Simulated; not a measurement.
GdTiSi

Level of theory: DFT, PBE, scalar-relativistic, collinear spin; plane waves to 420 eV with PAW datasets, Γ-centred 8×8×4 mesh, 0.05 eV Gaussian smearing. The datasets are the program's generated set soft_2.

```
Gd Ti Si
1.0
     4.05345    0.00000    0.00000
     0.00000    4.05345    0.00000
     0.00000    0.00000    7.64463
Gd Ti Si
2 2 2
Direct
  0.50000 0.00000 0.65168
  0.00000 0.50000 0.34832
  0.00000 0.00000 0.00000
  0.50000 0.50000 0.00000
  0.50000 0.00000 0.23056
  0.00000 0.50000 0.76944
```

The chain of runs began from a cell as deposited in COD, expanded in volume.

Magnetic state: ferromagnetic, site spin moments Gd 7.15; Ti -0.36 μB.

The cell is relaxed to zero pressure at this level.

The cell has space group P4/nmm (read at 0.01 Å). In it the stress is -0.01, -0.01, 0.03, 0.00, 0.00, 0.00 GPa and the largest force component 0.003 eV/Å. Each change below starts from this cell, without further relaxation. Stress is in GPa, positive in compression, in the order xx, yy, zz, yz, xz, xy; energies are counted from the cell above and are free energies with the smearing's entropy, which match forces and stress in a metal.

Question: What happens when atom 1 (Gd) is moved by 0.08 Å along x?

Answer: The energy changes by 17.7 meV per cell, and the force on it along the shift is -0.441 eV/Å (−F/u = 5.52 eV/Å²). Stress: 0.02, 0.09, 0.06, 0.00, 0.34, 0.00.
```tsv
atom	Fx (eV/Å)	Fy	Fz
Gd1	-0.441	0.000	-0.010
Gd2	0.080	0.000	-0.011
Ti3	0.054	0.000	0.004
Ti4	0.037	0.000	0.002
Si5	0.022	0.000	-0.001
Si6	0.248	0.000	0.015
```
In a harmonic crystal the energy would rise by −½F·u = ½ × 5.52 × 0.08² eV = 17.7 meV, which matches.

Question: One atom was moved along a Cartesian axis, and these forces appeared. Which atom, and about how far?
```
atom  Fx (eV/Å)      Fy      Fz
 Gd1      0.000   0.248  -0.007
 Gd2      0.000   0.022  -0.004
 Ti3      0.000   0.229   0.029
 Ti4      0.000   0.072  -0.003
 Si5      0.000  -0.019   0.002
 Si6      0.000  -0.553  -0.018
```

Answer: Atom 6 (Si) is moved by 0.08 Å along y; the energy changes by 22.1 meV per cell.

Question: What stress follows from an engineering strain of 2 % in zz, atoms carried along?

Answer: -1.27, -1.27, -2.27, 0.00, 0.00, 0.00 GPa; the energy changes by 18.3 meV per cell.
| atom | Fx (eV/Å) | Fy | Fz |
| --- | --- | --- | --- |
| Gd1 | 0.000 | 0.000 | 0.120 |
| Gd2 | 0.000 | 0.000 | -0.120 |
| Ti3 | 0.000 | 0.000 | 0.000 |
| Ti4 | 0.000 | 0.000 | 0.000 |
| Si5 | 0.000 | 0.000 | -0.034 |
| Si6 | 0.000 | 0.000 | 0.034 |
The change of the stress over the strain gives a clamped-atom stiffness of about 115 GPa for this component, a secant value that lies under the elastic constant in tension and over it in compression, by several per cent for each per cent of strain.
In a harmonic crystal the energy would rise by V(½Cε² − σ₀ε), with σ₀ the stress of the unstrained cell, = 17.5 meV, close to the run's value; the rest has the sign of the anharmonic part, which a secant stiffness overstates.

Question: What stress follows from an engineering strain of 1 % in xy, atoms carried along?

Answer: 0.00, 0.00, 0.04, 0.00, 0.00, -0.78 GPa; the energy changes by 3.1 meV per cell.
The change of the stress over the strain gives a clamped-atom stiffness of about 78 GPa for this component.
In a harmonic crystal the energy would rise by V(½Cε² − σ₀ε), with σ₀ the stress of the unstrained cell, = 3.1 meV, which matches.

Question: All atoms and the cell are disturbed at random:
```xyz
6
Lattice="4.0258 0.0256 0.0324 0.0256 4.0253 0.0202 0.0611 0.0381 7.6395" Properties=species:S:1:pos:R:3 pbc="T T T"
Gd    2.0173    0.0208    4.9901
Gd    0.0005    2.2476    2.7580
Ti    0.0158   -0.0177   -0.2278
Ti    1.9642    1.9679    0.0860
Si    2.1964   -0.0008    1.8673
Si    0.0049    1.9349    5.8845
```
Give the energy change, the stress and the forces.

Answer: 655.2 meV per cell; stress 1.61, 4.00, 1.30, -2.71, -0.64, -2.27 GPa.
```tsv
atom	Fx (eV/Å)	Fy	Fz
Gd1	0.115	-0.009	-0.080
Gd2	0.881	-1.598	-0.101
Ti3	-0.294	-0.662	1.668
Ti4	0.487	0.309	-0.093
Si5	-1.243	0.974	-0.980
Si6	0.054	0.986	-0.413
```

Question: All atoms and the cell are disturbed at random:
```
CELL_PARAMETERS angstrom
4.04398 -0.00961 0.01186
-0.00961 4.12053 -0.02701
0.02237 -0.05094 7.72147
ATOMIC_POSITIONS crystal
Gd 0.47817 0.04106 0.63855
Gd 0.03098 0.49911 0.36085
Ti 0.97184 0.00586 0.01656
Ti 0.51663 0.45493 0.00677
Si 0.49473 0.99364 0.19571
Si 0.00765 0.50541 0.78156
```
Give the energy change, the stress and the forces.

Answer: 966.3 meV per cell; stress 3.17, 0.18, 0.45, -0.73, -2.30, 0.02 GPa. Spin moments: Gd 7.16, 7.22; Ti -0.23, -0.24 μB.
```
atom  Fx (eV/Å)      Fy      Fz
 Gd1      0.618  -0.798   0.688
 Gd2     -0.675   0.176  -0.762
 Ti3      1.730  -0.660  -1.597
 Ti4     -0.776   2.008  -0.814
 Si5     -0.685  -0.856   2.680
 Si6     -0.212   0.129  -0.195
```

Without a U the 4f levels of Gd lie too near the Fermi level, so their share of the states there, and what hangs on it, is overstated. Scalar-relativistic only: spin–orbit splittings of the heavy atoms' levels are missing. The run wasn't fully tested for a lower electronic state. Site moments are of spin, integrated over atomic spheres.

Cost: 7 timed runs behind this (inputs of 6 atoms) took 25 s to 2 min of wall time each (median 39 s), on 4 threads of Intel Xeon Platinum 8375C (Ice Lake). Launch command: `dft run input.yaml --threads 4 --pin off --max-ram 8192MiB --backend cpu --events-out ev --progress --plain --runs-dir out`. The hosts were shared, and the program was a development build.
